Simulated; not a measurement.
The system is NaNiO2.

```
CELL_PARAMETERS angstrom
2.66500 -1.43000 0.00000
2.66500 1.43000 0.00000
-1.95766 0.00000 5.23600
ATOMIC_POSITIONS crystal
Ni 0.00000 0.00000 0.00000
Na 0.50000 0.50000 0.50000
O 0.72200 0.72200 0.20500
O 0.27800 0.27800 0.79500
```

```yaml
Program: an electronic-structure code
Task: relaxation of cell and atoms
Functional: RPBE
Potentials_or_basis: built-in PAW
Cutoff: "420 eV (not typed: the program's choice for these potentials)"
k_mesh: 11 × 11 × 5
Occupations: fermi-dirac, width 0.05 eV
Spin: collinear spin, ferromagnetic start
Starting_moments: "[1.0, 0.0, 0.0, 0.0] μB"
```

At the start: volume 9.98 Å³/atom.

Question: How do energy, volume and symmetry change on relaxing?

Answer: It ends after 13 steps and the volume is 10.72 Å³/atom (+7.4 %); space group C2/m (No. 12, to 0.05 Å); moment 1.00 μB per cell.

Step by step:
| step | energy change (eV) | largest force (eV/Å) | volume (Å³) |
| --- | --- | --- | --- |
| 1 | 0.0000 | 0.8079 | 39.91 |
| 2 | -0.0651 | 0.3908 | 41.04 |
| 3 | -0.0861 | 0.1155 | 42.22 |
| 4 | -0.0876 | 0.2280 | 41.79 |
| 5 | -0.0933 | 0.0181 | 42.50 |
| 6 | -0.0933 | 0.0062 | 42.55 |
| 7 | -0.0933 | 0.0017 | 42.55 |
| 8 | -0.1073 | 0.0031 | 42.55 |
| 9 | -0.1071 | 0.0073 | 42.81 |
| 10 | -0.1070 | 0.0022 | 42.85 |
| 11 | -0.1081 | 0.0023 | 42.85 |
| 12 | -0.1080 | 0.0000 | 42.87 |
| 13 | -0.1081 | 0.0001 | 42.87 |

Final structure:
```cif
data_structure
_symmetry_space_group_name_H-M 'P 1'
_symmetry_Int_Tables_number 1
_cell_length_a 3.1473
_cell_length_b 3.1473
_cell_length_c 5.7289
_cell_angle_alpha 109.271
_cell_angle_beta 109.271
_cell_angle_gamma 54.450
_cell_volume 42.87
loop_
_atom_site_label
_atom_site_type_symbol
_atom_site_fract_x
_atom_site_fract_y
_atom_site_fract_z
_atom_site_occupancy
Ni1 Ni 0.00000 0.00000 0.00000 1
Na1 Na 0.50000 0.50000 0.50000 1
O1 O 0.70682 0.70682 0.19462 1
O2 O 0.29318 0.29318 0.80538 1
```

Caveat: the plane-wave basis is chosen anew once the cell has moved, so the energies of steps on either side of that aren't comparable; the pressure holds a Pulay correction of +0.5 GPa for the finite cutoff; a cell with one magnetic atom can't hold antiferromagnetic order, which such compounds often take; the PAW data sets come from PBE, with cores solved anew for the run's functional, which leaves a small shift of forces and pressure.

Cost: the RPBE cell relaxation behind this (4 atoms in its input) took 61 s on 2 threads of Intel Xeon 6975P-C (Granite Rapids), with a peak memory of 0.6 GiB. Command: `dft run input.yaml --threads 2 --pin off --max-ram 5632MiB --backend cpu --events-out ev --progress --plain --runs-dir out`. The host was shared, so the time is rough. The program was a development build.
